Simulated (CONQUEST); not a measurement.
TaAl3, 8 atoms in the cell. The typed cell holds 8 atoms: a = 3.841 Å, b = 3.841 Å, c = 8.540 Å, α = 90.00°, β = 90.00°, γ = 90.00°.  The cell isn't the ideal one: atoms moved at random, drawn with an rms of 0.05 Å.

```yaml
Program: CONQUEST 1.3
Task: single point
Functional: PBE
Potentials_or_basis: PseudoDojo NC PBE, DZP, grid cutoff 120 Ha
k_mesh: 7 × 7 × 3
Occupations: fermi-dirac, width 0.05 eV
Spin: no spin polarisation
Solver: diagonalisation
SCF_tolerance: 1e-06
```

Potentials or basis: PseudoDojo NC PBE, DZP, grid cutoff 120 Ha.

The run is started by

```bash
$ Conquest
```

Hardware: 1 thread of Intel(R) Xeon(R) Platinum 8259CL CPU @ 2.50GHz (Skylake/Cascade Lake), with other jobs on the host.

**Question.** How long does it take, and how much memory?

**Answer.** Wall time 2.7 min on 1 thread of Intel(R) Xeon(R) Platinum 8259CL CPU @ 2.50GHz (Skylake/Cascade Lake), on a shared host, peak memory 1.4 GiB. Counts: scf iterations 7, k points 74, basis 116.
